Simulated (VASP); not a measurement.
## YRh under changes of volume

One of the cells (20.169 Å³/atom); the others are scaled copies at fixed shape and fractional positions:

```
CELL_PARAMETERS angstrom
3.42956 0.00000 0.00000
0.00000 3.42956 0.00000
0.00000 0.00000 3.42956
ATOMIC_POSITIONS crystal
Rh 0.00000 0.00000 0.00000
Y 0.50000 0.50000 0.50000
```

- Program: VASP 6.6.1
- Functional: PBE
- Potentials or basis: VASP PAW PBE potentials, release 64 (Rh_pv, Y_sv)
- Cutoff: 520 eV
- k mesh: 8 × 8 × 8
- Occupations: fermi-dirac, width 0.05 eV
- Spin: no spin polarisation

| volume (Å³/atom) | energy over the lowest point (meV/atom) | pressure (GPa) |
| --- | --- | --- |
| 18.587 | 53.74 | 11.2 |
| 18.983 | 30.01 | 8.1 |
| 19.378 | 13.62 | 5.2 |
| 20.169 | 0.00 | 0.4 |
| 20.565 | 1.50 | -1.6 |
| 20.960 | ? | ? |

What does the run at 20.960 Å³/atom give?

Energy over the lowest point 7.83 meV/atom; pressure -3.5 GPa.

Worked out: A Birch-Murnaghan fit of order 3 (a polynomial in V^(-2/3)) to the other rows has its minimum at 20.25 Å³/atom with B0 = V·E''(V) = 109 GPa and B' = 4.3. It gives 7.83 meV/atom at 20.960 Å³/atom, against the run's 7.83, and -dE/dV = -3.5 GPa, against -3.5.

Energies are extrapolated to zero smearing.

Run times: 6 timed runs behind this (PBE equation of state; inputs of 2 atoms) took 20 to 23 s of wall time each (median 22 s), on one MPI rank of AMD EPYC 9R45 (Zen 5). Launch command: `mpirun -np 1 vasp_std > vasp.out`. The hosts were shared with other jobs.
